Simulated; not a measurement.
# CoTe: relaxation and properties, part 3 of 4

Aim: for CoTe, find the equilibrium cell, see whether it has a gap, which orbitals make up the states near it and how charge is shared and repeat the electronic structure at other levels of theory.

DFT PBE, scalar-relativistic, plane waves, PAW. Steps at another level of theory say so in their titles or inputs.

### 5 The same geometry with r2SCAN

The COD entry's cell or inner coordinates are ideal or old and differ from later refinements, so a difference from it is no clean test against experiment.

input.yaml

```yaml
crystal:
  lattice:
    - [3.910869694, 0.0, 0.0]
    - [-1.955434847, 3.3869125059, 0.0]
    - [0.0, 0.0, 5.298709]
  atoms:
    - { symbol: Co, position: [0.0, 0.0, 0.0], spin: 3.0 }
    - { symbol: Co, position: [0.0, 0.0, 0.5], spin: 3.0 }
    - { symbol: Te, position: [0.3333333333, 0.6666666667, 0.25] }
    - { symbol: Te, position: [0.6666666667, 0.3333333333, 0.75] }
basis:
  ecutwfc: 500
kpoints:
  mp_grid: { grid: [12, 12, 8] }
  band_path:
    path:
      - [[0.0, 0.0, 0.0], [0.5, 0.0, 0.0], [0.33333333, 0.33333333, 0.0], [0.0, 0.0, 0.0], [0.0, 0.0, 0.5], [0.5, 0.0, 0.5], [0.33333333, 0.33333333, 0.5], [0.0, 0.0, 0.5]]
      - [[0.5, 0.0, 0.5], [0.5, 0.0, 0.0]]
      - [[0.33333333, 0.33333333, 0.5], [0.33333333, 0.33333333, 0.0]]
    npoints: 14
hamiltonian:
  xc: r2scan
scf:
  occupations: { method: gaussian, width: 0.1 }
output:
  forces: true
  stress: true
  eigenvalues: true
  populations: true
  dos: { projected: true, de: 0.02, nscf_kmesh: { grid: [18, 18, 12] } }
  bader: true
magnetization:
  spin_polarized: true
```

Output:

```text
Warning: RAYON_NUM_THREADS=1 ignored (pool sized by the plan → 1); use --threads N
Engine: dft, aarch64-unknown-linux-gnu
Pseudopotentials: kind: paw
Pseudopotential: Co, paw, valence charge 17, recommended cutoff 500 eV (meta_gga), Co.paw
Pseudopotential: Te, paw, valence charge 16, recommended cutoff 500 eV (meta_gga), Te.paw
Functional definition: r2SCAN
  parameter k0 = 0.174
  parameter k1 = 0.065
  parameter a1 = 4.9479
  exchange = r2scan_x(k0 = k0, k1 = k1, a1 = a1)
  correlation = r2scan_c
Crystal: 4 atoms, lattice volume = 70.185 Å³
Basis set: ecut = 500 eV, 1753 PW (Γ), exchange–correlation on 120×120×160 points (64 copies of the dense FFT grid, shifted against one another)
Bands: 44, of which v1, the nominal top of the filled ones, is band 33 counted from 1 (32 counted from 0)
Symmetry: 24 space group operations
Space group: P63/mmc (ITA 194), of the structure as read, at distance tolerance 4.1e-5 Å
Magnetic group: BNS 194.263 (UNI 1493), of the structure as read, at distance tolerance 4.1e-5 Å
k-points: 95 of 1152
Non-local potential: Co, projectors of the file, l = 0: 3, l = 1: 2, l = 2: 3, l = 3: 1
Non-local potential: Te, projectors of the file, l = 0: 2, l = 1: 2, l = 2: 2, l = 3: 2
PAW form: soft (Blöchl's): semilocal exchange-correlation on the pseudo side does not see the compensation charge
PAW frozen core: Co, regenerated for the run's functional (the file was generated under x = pbe(κ = 0.804, μ = 0.2195149727645171), c = pbe(β = 0.06672455060314922))
PAW frozen core: Te, regenerated for the run's functional (the file was generated under x = pbe(κ = 0.804, μ = 0.2195149727645171), c = pbe(β = 0.06672455060314922))
PAW one-centre angular grid: Co, 590 points (default); XC on 160 Gauss nodes
PAW one-centre angular grid: Te, 590 points (default); XC on 160 Gauss nodes
Initial density: superposition of atomic densities (chi_scale 0.1, normalization cell)
Starting moments: Σ|m| = 6 μB on 2 of 4 sites
Initial wavefunctions: pseudopotential atomic-orbital guess
Functional: x = r2scan, c = r2scan; τ floored in thin density (d = 2e-4 eV/Å³)
iter 1 solved again at ethr=9.56e-4 eV; its pass at ethr=3.10e-3 eV (dr2=6.31e-1 eV) is discarded
SCF iter   1: F=—  HF=-24248.022551 eV  |F-HF|=—  |Δ(HF+E_count)|=         —  Δρ=4.82e-2 (↑3.33e-2 ↓4.82e-2)  dr2=6.75e-1  dr2_τ=3.14e-2  dr2_m=9.30e-1  M=4.405 μB ∫|m|=4.704 μB  β_m=1.00  ethr=9.56e-4  ⟨swp⟩=3.0  Hψ=49610  notcnv=0
Mixer restart at iter 1: flushing history
eigensolver tolerance schedule calibrated: the retry pair's looser diagonalisation under-reported the residual by θ = 0.07 (0.13/decade); ethr = c·dr2/N_el runs at the constant in force after the calibration composes with the one it found (an armed cap, an earlier calibration), c = 6.0e-2
preconditioner: auto → Kerker (q_TF=auto, 2.700 Å⁻¹)  [metal: Δε(μ)=0.003 eV  Ē_g=10.497 eV  σ=0.100 eV  W_gap=0.02  n_scr=22 (ndim 8)  ℏωp=24.3 eV  f_vac=0.000  D(μ)=4.33/eV (n_scr^D=40)]
spin=Collinear: Kerker preconditioning applied to the charge; magnetization (m = ρ↑ − ρ↓) channel mixes plain (no charge-response kernel on spin).
SCF iter   2: F=—  HF=-24249.235591 eV  |F-HF|=—  |Δ(HF+E_count)|=    1.21e0  Δρ=2.75e-2 (↑1.19e-2 ↓2.75e-2)  dr2=9.70e-1  dr2_τ=5.07e-3  dr2_m=5.91e-2  M=4.089 μB ∫|m|=4.488 μB  β_m=1.00  ethr=6.11e-4  ⟨swp⟩=3.4  Hψ=18898  notcnv=0  defer=188  κ⁻¹=1.0e0(r=1)
SCF iter   3: F=—  HF=-24250.342162 eV  |F-HF|=—  |Δ(HF+E_count)|=    1.11e0  Δρ=2.69e-2 (↑1.22e-2 ↓2.69e-2)  dr2=9.53e-1  dr2_τ=4.43e-3  dr2_m=7.95e-2  M=3.825 μB ∫|m|=4.267 μB  β_m=1.00  ethr=6.11e-4  ⟨swp⟩=2.1  Hψ=12219  notcnv=0  defer=801  κ⁻¹=2.6e-2(r=2)
SCF iter   4: F=—  HF=-24250.656786 eV  |F-HF|=—  |Δ(HF+E_count)|=   3.15e-1  Δρ=2.58e-2 (↑1.21e-2 ↓2.58e-2)  dr2=9.20e-1  dr2_τ=3.76e-3  dr2_m=7.34e-2  M=3.739 μB ∫|m|=4.189 μB  β_m=1.00  ethr=6.11e-4  ⟨swp⟩=2.0  Hψ=9148  notcnv=0  defer=802  κ⁻¹=1.1e-3(r=3)
SCF iter   5: F=—  HF=-24252.578071 eV  |F-HF|=—  |Δ(HF+E_count)|=    1.92e0  Δρ=9.49e-3 (↑8.06e-3 ↓9.49e-3)  dr2=1.18e-1  dr2_τ=2.00e-3  dr2_m=1.30e-2  M=2.709 μB ∫|m|=3.291 μB  β_m=1.00  ethr=6.11e-4  ⟨swp⟩=3.0  Hψ=17387  notcnv=0  defer=802  κ⁻¹=2.1e-4(r=4)
SCF iter   6: F=—  HF=-24252.725349 eV  |F-HF|=—  |Δ(HF+E_count)|=         —  Δρ=1.22e-2 (↑1.22e-2 ↓1.19e-2)  dr2=1.02e-1  dr2_τ=1.34e-3  dr2_m=7.68e-2  M=2.504 μB ∫|m|=3.063 μB  β_m=1.00  ethr=1.06e-4  ⟨swp⟩=2.1  Hψ=17373  notcnv=0  defer=876
Mixer restart at iter 6: flushing history
SCF iter   7: F=—  HF=-24252.710434 eV  |F-HF|=—  |Δ(HF+E_count)|=   1.49e-2  Δρ=5.66e-3 (↑5.66e-3 ↓4.41e-3)  dr2=6.51e-2  dr2_τ=3.98e-4  dr2_m=3.37e-3  M=2.469 μB ∫|m|=3.012 μB  β_m=1.00  ethr=9.24e-5  ⟨swp⟩=1.3  Hψ=8503  notcnv=0  defer=880  κ⁻¹=1.0e0(r=1)
SCF iter   8: F=—  HF=-24252.723509 eV  |F-HF|=—  |Δ(HF+E_count)|=   1.31e-2  Δρ=3.86e-3 (↑3.86e-3 ↓3.22e-3)  dr2=3.48e-2  dr2_τ=3.78e-4  dr2_m=2.25e-4  M=2.447 μB ∫|m|=2.982 μB  β_m=1.00  ethr=5.88e-5  ⟨swp⟩=2.0  Hψ=9089  notcnv=0  defer=881  κ⁻¹=5.6e-2(r=2)
SCF iter   9: F=—  HF=-24252.741665 eV  |F-HF|=—  |Δ(HF+E_count)|=   1.82e-2  Δρ=1.69e-3 (↑1.28e-3 ↓1.69e-3)  dr2=4.97e-3  dr2_τ=6.88e-5  dr2_m=6.06e-5  M=2.408 μB ∫|m|=2.939 μB  β_m=1.00  ethr=3.14e-5  ⟨swp⟩=2.0  Hψ=16092  notcnv=0  defer=883  κ⁻¹=2.6e-3(r=3)
SCF iter  10: F=—  HF=-24252.743608 eV  |F-HF|=—  |Δ(HF+E_count)|=   1.94e-3  Δρ=8.07e-4 (↑7.32e-4 ↓8.07e-4)  dr2=1.68e-3  dr2_τ=1.57e-5  dr2_m=8.51e-6  M=2.411 μB ∫|m|=2.953 μB  β_m=1.00  ethr=4.49e-6  ⟨swp⟩=2.0  Hψ=10483  notcnv=0  defer=883  κ⁻¹=1.3e-3(r=4)
SCF iter  11: F=—  HF=-24252.744217 eV  |F-HF|=—  |Δ(HF+E_count)|=   6.09e-4  Δρ=4.39e-4 (↑4.06e-4 ↓4.39e-4)  dr2=4.11e-4  dr2_τ=8.03e-6  dr2_m=1.16e-6  M=2.414 μB ∫|m|=2.962 μB  β_m=1.00  ethr=1.52e-6  ⟨swp⟩=2.0  Hψ=13105  notcnv=0  defer=883  κ⁻¹=5.1e-4(r=5)
SCF iter  12: F=—  HF=-24252.744245 eV  |F-HF|=—  |Δ(HF+E_count)|=   2.82e-5  Δρ=2.65e-4 (↑2.65e-4 ↓2.36e-4)  dr2=1.41e-4  dr2_τ=1.28e-6  dr2_m=5.36e-7  M=2.414 μB ∫|m|=2.963 μB  β_m=1.00  ethr=3.72e-7  ⟨swp⟩=2.0  Hψ=11280  notcnv=0  defer=883  κ⁻¹=3.1e-4(r=6)
SCF iter  13: F=—  HF=-24252.744275 eV  |F-HF|=—  |Δ(HF+E_count)|=   2.96e-5  Δρ=1.77e-4 (↑1.30e-4 ↓1.77e-4)  dr2=5.62e-5  dr2_τ=2.59e-7  dr2_m=1.09e-6  M=2.411 μB ∫|m|=2.960 μB  β_m=1.00  ethr=1.28e-7  ⟨swp⟩=2.0  Hψ=14624  notcnv=0  defer=883  κ⁻¹=2.6e-5(r=7)
SCF iter  14: F=—  HF=-24252.744228 eV  |F-HF|=—  |Δ(HF+E_count)|=   4.71e-5  Δρ=1.79e-4 (↑9.18e-5 ↓1.79e-4)  dr2=1.81e-5  dr2_τ=4.17e-7  dr2_m=2.06e-6  M=2.408 μB ∫|m|=2.955 μB  β_m=1.00  ethr=5.08e-8  ⟨swp⟩=2.1  Hψ=14618  notcnv=0  defer=884  κ⁻¹=1.5e-5(r=8)
SCF iter  15: F=—  HF=-24252.744275 eV  |F-HF|=—  |Δ(HF+E_count)|=   4.72e-5  Δρ=7.62e-5 (↑3.38e-5 ↓7.62e-5)  dr2=2.60e-6  dr2_τ=5.02e-8  dr2_m=5.47e-7  M=2.410 μB ∫|m|=2.959 μB  β_m=1.00  ethr=1.63e-8  ⟨swp⟩=2.0  Hψ=14641  notcnv=0  defer=884  κ⁻¹=1.4e-5(r=8)
SCF iter  16: F=—  HF=-24252.744281 eV  |F-HF|=—  |Δ(HF+E_count)|=   6.14e-6  Δρ=3.31e-5 (↑2.42e-5 ↓3.31e-5)  dr2=1.09e-6  dr2_τ=6.98e-9  dr2_m=3.42e-8  M=2.411 μB ∫|m|=2.960 μB  β_m=1.00  ethr=2.35e-9  ⟨swp⟩=2.0  Hψ=14634  notcnv=0  defer=884  κ⁻¹=2.4e-6(r=8)
SCF iter  17: F=—  HF=-24252.744281 eV  |F-HF|=—  |Δ(HF+E_count)|=   5.11e-8  Δρ=1.28e-5 (↑9.83e-6 ↓1.28e-5)  dr2=1.29e-7  dr2_τ=4.61e-9  dr2_m=2.74e-9  M=2.411 μB ∫|m|=2.960 μB  β_m=1.00  ethr=9.84e-10  ⟨swp⟩=2.0  Hψ=14297  notcnv=0  defer=884  κ⁻¹=1.3e-5(r=8)
SCF iter  18: F=—  HF=-24252.744281 eV  |F-HF|=—  |Δ(HF+E_count)|=   2.23e-7  Δρ=6.72e-6 (↑6.72e-6 ↓5.63e-6)  dr2=5.50e-8  dr2_τ=4.95e-10  dr2_m=1.17e-9  M=2.411 μB ∫|m|=2.960 μB  β_m=1.00  ethr=1.16e-10  ⟨swp⟩=2.0  Hψ=14629  notcnv=0  defer=884  κ⁻¹=4.3e-6(r=8)
SCF iter  19: F=—  HF=-24252.744281 eV  |F-HF|=—  |Δ(HF+E_count)|=   3.61e-8  Δρ=1.43e-5 (↑4.45e-6 ↓1.43e-5)  dr2=1.77e-7  dr2_τ=6.48e-10  dr2_m=1.89e-8  M=2.411 μB ∫|m|=2.960 μB  β_m=1.00  ethr=4.97e-11  ⟨swp⟩=2.0  Hψ=14627  notcnv=0  defer=884  κ⁻¹=6.1e-6(r=8)
SCF iter  20: F=-24252.744281 eV  HF=-24252.744281 eV  |F-HF|=1.83e-8  |Δ(HF+E_count)|=   2.04e-8  Δρ=4.26e-6 (↑1.74e-6 ↓4.26e-6)  dr2=8.02e-9  dr2_τ=1.91e-10  dr2_m=3.49e-9  M=2.411 μB ∫|m|=2.960 μB  ethr=4.97e-11  ⟨swp⟩=8.3  Hψ=37469  notcnv=0
SCF 1 converged in 20 iterations: F = -24252.744281 eV  dr2 = 8.02e-9
this state was not tested for a lower state beside it, because the mixer in use, unlike msr1, does not test its closes by its own steps (another_mixer; see scf.mixing.algorithm and scf.lower_state_search)
NSCF: frozen V_eff on 129 k-points
NSCF: frozen V_eff on 259 k-points
SCF converged after 20 iterations
Magnetization: 2.4112 μB (34.2056 up, 31.7944 down)
Absolute magnetization: 2.9635 μB (∫|ρ↑−ρ↓|, with the PAW one-centre terms)
Spin contamination: 0.2418 ħ² per cell (⟨S²⟩ above its minimum at these occupations)
Per-site moments (μB) at R_I (Å): [(1.330437965145387, 1.0798577503607827), (1.3304379651453877, 1.0798577503607827), (-0.07020616720949538, 1.0798577503607827), (-0.07020616720949525, 1.0798577503607827)]
Free energy (F): -24252.744281 eV
Harris-Foulkes:  -24252.744281 eV  (|F-HF|=1.83e-8)
Internal energy: -24252.735183 eV  (E = F + TS)
E sigma→0 (E₀):  -24252.739732 eV
Entropy (-TS):   -0.009099 eV (-2.275 meV/atom)
Fermi energy:    15.719015 eV
--- Per-component energies (eV) ---
  E_band       = -981.383907
  E_kinetic    = 1274.465014
  E_local      = -8675.580872  (includes V_loc(G=0)·N_el)
  E_nonlocal   = 312.411311
  E_hartree    = 4284.403977
  E_xc         = -545.919429
  E_vxc        = -683.222082  (∫ρ·V_xc dr)
  E_paw        = -12434.787840  (= ΣΔE_a)
  E_vpaw       = -1820.875623  (= ΣTr[D̂ρ^β])
  E_aug_tail   = 0.000012  (compensation charges beyond the density's cutoff)
  E_vtau       = 42.617050  (kinetic-family band-sum trace: ∫τ·v_τ [+ j·A + Jᵃ·Aᵃ] dr)
  E_ewald      = -8467.706654
  E_core_change = -0.020701  (= ΣΔE_core)
  E_smearing   = -0.009099  (= −TS)
  E_closure    = 0.000000  (closes the sum)
  Σ components = -24252.744281   (vs F -24252.744281, Δ=0.00e0)
--- Forces (eV/Å), atoms counted from 1 ---
  atom   1  Co     0.00000000    -0.00000000     0.00000000
  atom   2  Co     0.00000000    -0.00000000     0.00000000
  atom   3  Te     0.00000000    -0.00000000    -0.00000000
  atom   4  Te     0.00000000     0.00000000     0.00000000
  max |Σ_I F_I| component: 9.25e-18 eV/Å
--- Stress (GPa, compression-positive) ---
        8.999206      -0.000000      -0.000000
        0.000000       8.999206      -0.000000
       -0.000000      -0.000000       4.583375
  P = ⅓ Tr σ = 7.5273 GPa (75.273 kbar)
--- Band table (eV; the first three rows and the last of 190) ---
  k-point 0 ↑: bands = ["-83.7224", "-83.7145", "-45.6867", "-45.5963", "-45.5690", "-45.5690", "-45.5600", "-45.5600", "-22.7906", "-22.7906", "-22.7716", "-22.7698", "-22.7698", "-22.7688", "-22.7688", "-22.7685", "-22.7648", "-22.7648", "0.6141", "4.1938", "8.1682", "10.4653", "10.4653", "12.1672", "12.7040", "12.7040", "12.7695", "12.7695", "13.8118", "13.8118", "14.7205", "14.7205", "15.3028", "17.0426", "17.0426", "17.2961", "18.3648", "20.4411", "21.3114", "21.3114", "23.6641", "23.6641", "24.5968", "25.3525"]
  k-point 1 ↑: bands = ["-83.7221", "-83.7148", "-45.6833", "-45.5998", "-45.5686", "-45.5686", "-45.5604", "-45.5604", "-22.7900", "-22.7900", "-22.7715", "-22.7714", "-22.7714", "-22.7686", "-22.7684", "-22.7684", "-22.7642", "-22.7642", "0.6943", "3.8919", "8.5775", "10.5208", "10.5208", "12.2111", "12.5859", "12.5859", "12.7406", "12.7406", "13.7512", "13.7512", "14.9376", "14.9376", "15.1735", "16.8514", "17.0098", "17.0098", "18.5387", "20.6396", "21.2279", "21.2279", "23.1642", "23.1642", "24.3319", "25.6807"]
  k-point 2 ↑: bands = ["-83.7212", "-83.7156", "-45.6735", "-45.6096", "-45.5677", "-45.5677", "-45.5614", "-45.5614", "-22.7884", "-22.7884", "-22.7746", "-22.7746", "-22.7711", "-22.7689", "-22.7674", "-22.7674", "-22.7637", "-22.7637", "0.9333", "3.2327", "9.5438", "10.6849", "10.6849", "12.1801", "12.1801", "12.3081", "12.8464", "12.8464", "13.6098", "13.6098", "14.8607", "15.4047", "15.4047", "15.8717", "16.9018", "16.9018", "19.0070", "20.9316", "21.0830", "21.0830", "22.3559", "22.3559", "23.8079", "24.4514"]
  k-point 94 ↓: bands = ["-81.5117", "-81.5117", "-43.4680", "-43.4680", "-43.4678", "-43.4678", "-43.4490", "-43.4490", "-22.7955", "-22.7955", "-22.7898", "-22.7898", "-22.7732", "-22.7732", "-22.7685", "-22.7685", "-22.7682", "-22.7682", "3.3054", "3.3054", "8.9996", "8.9996", "9.5056", "9.5056", "13.3346", "13.3346", "14.1145", "14.1145", "14.1452", "14.1452", "14.8072", "14.8072", "16.3791", "16.3791", "19.2882", "19.2882", "22.0059", "22.0059", "22.6839", "22.6839", "23.9919", "23.9919", "24.8561", "24.8561"]
--- Löwdin populations: 4 sites ---
  site symbol       q [e]    m [muB]
     0     Co     16.6124     1.3212
     1     Co     16.6124     1.3212
     2     Te     16.1283    -0.1086
     3     Te     16.1283    -0.1086
  spilling = 0.007858 (of n_electrons = 66.000000)
--- Bader charges: 4 sites ---
  site symbol  charge [e]  shift [e]    m [muB]
     0     Co      0.2371     0.0098     1.3324
     1     Co      0.2371     0.0098     1.3324
     2     Te     -0.2371     0.0098    -0.1267
     3     Te     -0.2371     0.0098    -0.1267
  estimated error of the sums over rays = 4.8e-4 e
```

Run time: 6.4 min. Hardware: 1 thread of an Arm CPU, shared host; peak memory 1.1 GiB.

Site by site:

| atom | moment in the atom's sphere (μB) | Löwdin electrons | Bader charge (e) | Bader volume (Å³) |
| --- | --- | --- | --- | --- |
| Co1 | 1.33 | 16.61 | +0.24 | 11.7 |
| Co2 | 1.33 | 16.61 | +0.24 | 11.7 |
| Te3 | -0.07 | 16.13 | -0.24 | 23.4 |
| Te4 | -0.07 | 16.13 | -0.24 | 23.4 |

The Löwdin counts miss 0.52 of the 66 electrons, which the atomic orbitals do not span, so they are no charges.

From bands.tsv, the levels nearest the Fermi level at the path's corners, in eV from the Fermi level:

```
point  band 30 dn  band 34 up  band 31 dn  band 32 dn  band 35 up  band 33 dn  band 36 up  band 34 dn
    Γ       -1.10        1.32        0.51        0.51        1.32        0.52        1.58        1.34
    M       -1.07       -1.63       -1.01       -0.22        0.42        0.60        2.12        1.37
    K       -1.23       -1.31       -0.77       -0.77       -0.68        0.90       -0.68        0.90
    Γ       -1.10        1.32        0.51        0.51        1.32        0.52        1.58        1.34
    A       -1.55        0.64       -0.85       -0.85        0.64        2.33        0.64        2.33
    L       -1.31       -0.91       -1.28       -1.28        0.38        1.14        0.38        1.14
    H       -1.57       -1.62       -0.91       -0.91        2.14        0.66        2.14        0.66
    A       -1.55        0.64       -0.85       -0.85        0.64        2.33        0.64        2.33
    L       -1.31       -0.91       -1.28       -1.28        0.38        1.14        0.38        1.14
    M       -1.07       -1.63       -1.01       -0.22        0.42        0.60        2.12        1.37
    H       -1.57       -1.62       -0.91       -0.91        2.14        0.66        2.14        0.66
    K       -1.23       -1.31       -0.77       -0.77       -0.68        0.90       -0.68        0.90
```

States per cell in windows of 1 eV, from dos.tsv and pdos.tsv (zero at the Fermi level):

```csv
from,to,total,Co 4s,Co 3d,Te 5p
-7,-6,1.77,0.18,0.21,1.27
-6,-5,1.99,0.12,0.52,1.25
-5,-4,3.37,0.08,1.22,1.96
-4,-3,3.37,0.05,1.81,1.40
-3,-2,5.63,0.05,4.89,0.54
-2,-1,5.98,0.09,5.15,0.54
-1,0,2.86,0.04,1.96,0.73
0,1,2.14,0.03,1.35,0.65
1,2,2.50,0.06,1.39,0.86
2,3,1.25,0.07,0.64,0.42
3,4,1.01,0.36,0.15,0.21
4,5,2.21,0.72,0.14,0.39
5,6,1.72,0.37,0.07,0.21
```

Below -7 eV lie 41 or so more states.

(Continued in part 4 of 4.)
